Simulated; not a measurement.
## Structures of HgPd: which is lowest?

Plane-wave DFT with scalar-relativistic PAW potentials, cutoff 420 eV, Γ-centred meshes chosen by cell and gap, Gaussian smearing with energies taken to zero width. Every cell was relaxed (cell and atoms) in a run of its own, within the symmetry of its start. Functional: PBEsol.

Relaxed structures (starts from databases or built by putting these elements on another compound's sites):
A. R-3m, 2 atoms in the computed cell, a = 3.091 Å, c = 12.706 Å; sites (symmetry × multiplicity) Pd -3m × 3, Hg -3m × 3; start: built
B. P4/mmm, 2 atoms in the computed cell, a = 3.009 Å, c = 3.742 Å; sites (symmetry × multiplicity) Hg 4/mmm × 1, Pd 4/mmm × 1; start: database

Q: Rank them by energy. Could pressure change the order?

A:
| structure | group | E − E(lowest) (meV/atom) | V (Å³/atom) | gap on mesh (eV) |
| --- | --- | --- | --- | --- |
| B | P4/mmm | 0.0 | 16.95 | 0.00 |
| A | R-3m | 92 | 17.52 | 0.00 |

B is lowest, 92 meV/atom under A. The lowest is also the densest of these, so pressure wouldn't bring one of the others in at first order. Other structures may lie lower than all of these, and vibrations aren't counted.

Spin-orbit coupling is left out, which matters for the bands of heavy elements.

Time and hardware: of two timed runs behind this (PBEsol cell relaxation; inputs of 2 atoms), the shorter took 32 s of wall time and the longer 67 s, on one thread of Arm Neoverse V1 (where recorded). Some hosts were shared with other jobs. The program was a development build.
